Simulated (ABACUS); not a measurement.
# NiO2 (C2/m) in ABACUS: equation of state, part 2 of 2

ABACUS 3.10.1.

### 3 Equation of state, PBE, collinear spin, ferromagnetic start, 9.93 Å³/atom (volume scaled by 0.96)

File INPUT:

```
INPUT_PARAMETERS
suffix              NiO2
calculation         scf
basis_type          pw
pseudo_dir          ./
symmetry            1
dft_functional      pbe
ecutwfc             98
pseudo_rcut         10
nspin               2
nbands              20
ks_solver           dav
smearing_method     fd
smearing_sigma      0.00367493
scf_thr             1e-08
scf_nmax            100
mixing_type         broyden
mixing_beta         0.4
cal_force           1
cal_stress          1
kpar                4
```

File STRU:

```
ATOMIC_SPECIES
Ni 58.6934 Ni.upf
O 15.9990 O.upf

LATTICE_CONSTANT
1.8897261246

LATTICE_VECTORS
2.4047540694 -1.3880334797 0.0000000000
2.4047540694 1.3880334797 0.0000000000
-1.5855990456 0.0000000000 4.4641454596

ATOMIC_POSITIONS
Direct

Ni
0.0
1
0.0000000000 0.0000000000 0.0000000000 1 1 1 mag 1

O
0.0
2
0.2620000000 0.2620000000 0.7690000000 1 1 1 mag 0
0.7380000000 0.7380000000 0.2310000000 1 1 1 mag 0
```

File KPT:

```
K_POINTS
0
Gamma
11 11 6 0 0 0
```

Potentials or basis: PseudoDojo NC SR 0.4.1 PBE standard, plane waves.

Launch:

```sh
$ OMP_NUM_THREADS=1 mpirun -np 4 abacus > log
```

It converged, with:

| Property | Result |
| --- | --- |
| Free energy | -5463.3533 eV |
| Pressure | -3.4 GPa |
| Largest force | 1.392 eV/Å |
| Band gap on the k mesh | 0.71 eV, indirect (least direct gap 0.87 eV) |
| Net moment | 0.00 μB per cell |
| Absolute moment | 0.00 μB per cell |

Caveat: an odd mesh through Γ misses points on the zone boundary, where band edges often lie; forces of over 1 eV/Å show positions far from the minimum, so gaps and moduli don't describe the material at rest.

### 4 Equation of state, PBE, collinear spin, ferromagnetic start, 10.14 Å³/atom (volume scaled by 0.98)

INPUT is that of step 3.

Edit STRU of step 3 so:

```diff
@@ -8,5 +8,5 @@
 LATTICE_VECTORS
-2.4047540694 -1.3880334797 0.0000000000
-2.4047540694 1.3880334797 0.0000000000
--1.5855990456 0.0000000000 4.4641454596
+2.4213391044 -1.3976064269 0.0000000000
+2.4213391044 1.3976064269 0.0000000000
+-1.5965345570 0.0000000000 4.4949336426
```

KPT is that of step 3.

Launch:

```sh
$ OMP_NUM_THREADS=1 mpirun -np 4 abacus > log
```

Results (log left out):

| Quantity | Value |
| --- | --- |
| Free energy | -5463.3331 eV |
| Pressure | -7.0 GPa |
| Largest force | 1.596 eV/Å |
| Band gap on the k mesh | 0.69 eV, indirect (least direct gap 0.84 eV) |
| Net moment | 0.00 μB per cell |
| Absolute moment | 0.00 μB per cell |

Caveat: an odd mesh through Γ misses points on the zone boundary, where band edges often lie; forces of over 1 eV/Å show positions far from the minimum, so gaps and moduli don't describe the material at rest.

### 5 Equation of state, PBE, collinear spin, ferromagnetic start, 10.35 Å³/atom

INPUT is that of step 4.

Edit STRU of step 4 so:

```diff
@@ -8,5 +8,5 @@
 LATTICE_VECTORS
-2.4213391044 -1.3976064269 0.0000000000
-2.4213391044 1.3976064269 0.0000000000
--1.5965345570 0.0000000000 4.4949336426
+2.4377000000 -1.4070500000 0.0000000000
+2.4377000000 1.4070500000 0.0000000000
+-1.6073222799 0.0000000000 4.5253057372
```

KPT is that of step 4.

Launch:

```sh
$ OMP_NUM_THREADS=1 mpirun -np 4 abacus > log
```

Results (log left out):

| Quantity | Value |
| --- | --- |
| Free energy | -5463.2997 eV |
| Pressure | -10.2 GPa |
| Largest force | 1.784 eV/Å |
| Band gap on the k mesh | 0.67 eV, indirect (least direct gap 0.82 eV) |
| Net moment | 0.00 μB per cell |
| Absolute moment | 0.00 μB per cell |

Caveat: an odd mesh through Γ misses points on the zone boundary, where band edges often lie; forces of over 1 eV/Å show positions far from the minimum, so gaps and moduli don't describe the material at rest.

### 6 Equation of state, PBE, collinear spin, ferromagnetic start, 10.55 Å³/atom (volume scaled by 1.02)

INPUT is that of step 5.

Edit STRU of step 5 so:

```diff
@@ -8,5 +8,5 @@
 LATTICE_VECTORS
-2.4377000000 -1.4070500000 0.0000000000
-2.4377000000 1.4070500000 0.0000000000
--1.6073222799 0.0000000000 4.5253057372
+2.4538441791 -1.4163684835 0.0000000000
+2.4538441791 1.4163684835 0.0000000000
+-1.6179671085 0.0000000000 4.5552755228
```

KPT is that of step 5.

Potentials or basis: PseudoDojo NC SR 0.4.1 PBE standard, plane waves.

Launch:

```sh
$ OMP_NUM_THREADS=1 mpirun -np 4 abacus > log
```

The run converged. Its results:

```
Free energy            : -5463.2546 eV
Pressure               : -13.1 GPa
Largest force          : 1.955 eV/Å
Band gap on the k mesh : 0.65 eV, indirect (least direct gap 0.79 eV)
Net moment             : 0.00 μB per cell
Absolute moment        : 0.00 μB per cell
```

Caveat: an odd mesh through Γ misses points on the zone boundary, where band edges often lie; forces of over 1 eV/Å show positions far from the minimum, so gaps and moduli don't describe the material at rest.

### 7 Equation of state, PBE, collinear spin, ferromagnetic start, 10.76 Å³/atom (volume scaled by 1.04)

INPUT is that of step 6.

Edit STRU of step 6 so:

```diff
@@ -8,5 +8,5 @@
 LATTICE_VECTORS
-2.4538441791 -1.4163684835 0.0000000000
-2.4538441791 1.4163684835 0.0000000000
--1.6179671085 0.0000000000 4.5552755228
+2.4697786787 -1.4255659391 0.0000000000
+2.4697786787 1.4255659391 0.0000000000
+-1.6284736829 0.0000000000 4.5848560628
```

KPT is that of step 6.

Launch:

```sh
$ OMP_NUM_THREADS=1 mpirun -np 4 abacus > log
```

Hardware: 4 MPI ranks of Intel Xeon 6975P-C (Granite Rapids), shared host.

Results (log left out):

```
Free energy            : -5463.1991 eV
Pressure               : -15.6 GPa
Largest force          : 2.111 eV/Å
Band gap on the k mesh : 0.64 eV, indirect (least direct gap 0.77 eV)
Net moment             : 0.00 μB per cell
Absolute moment        : 0.00 μB per cell
```

Caveat: an odd mesh through Γ misses points on the zone boundary, where band edges often lie; forces of over 1 eV/Å show positions far from the minimum, so gaps and moduli don't describe the material at rest.

### 8 Equation of state, PBE, collinear spin, ferromagnetic start, 10.97 Å³/atom (volume scaled by 1.06)

INPUT is that of step 7.

Edit STRU of step 7 so:

```diff
@@ -8,5 +8,5 @@
 LATTICE_VECTORS
-2.4697786787 -1.4255659391 0.0000000000
-2.4697786787 1.4255659391 0.0000000000
--1.6284736829 0.0000000000 4.5848560628
+2.4855101772 -1.4346462218 0.0000000000
+2.4855101772 1.4346462218 0.0000000000
+-1.6388464064 0.0000000000 4.6140597550
```

KPT is that of step 7.

Launch:

```sh
$ OMP_NUM_THREADS=1 mpirun -np 4 abacus > log
```

Hardware: 4 MPI ranks of Intel Xeon 6975P-C (Granite Rapids), shared host.

The run converged. Its results:

| Property | Result |
| --- | --- |
| Free energy | -5463.1344 eV |
| Pressure | -17.8 GPa |
| Largest force | 2.254 eV/Å |
| Band gap on the k mesh | 0.62 eV, indirect (least direct gap 0.75 eV) |
| Net moment | 0.00 μB per cell |
| Absolute moment | 0.00 μB per cell |

Caveat: an odd mesh through Γ misses points on the zone boundary, where band edges often lie; forces of over 1 eV/Å show positions far from the minimum, so gaps and moduli don't describe the material at rest.

### 9 Equation of state, PBE, collinear spin, ferromagnetic start

Potentials or basis: PseudoDojo NC SR 0.4.1 PBE standard, plane waves.

No new run: the results of the series are fitted here.

What came out:

| Quantity | Value |
| --- | --- |
| Equilibrium volume | 9.76 Å³/atom (rough: see the caveat) |
| Bulk modulus at fixed shape and positions | 201 GPa (rough) |

Energy against volume, from the lowest point:
```tsv
volume (Å³/atom)	energy (meV/atom)
9.727	0.00
9.934	1.75
10.141	8.47
10.348	19.61
10.555	34.65
10.762	53.15
10.969	74.72
```

Caveat: the minimum lies near or beyond the end of the volumes run; the cell was scaled at fixed shape and fractional positions, which overstates the stiffness of a crystal with free parameters, most of all of layers and chains.
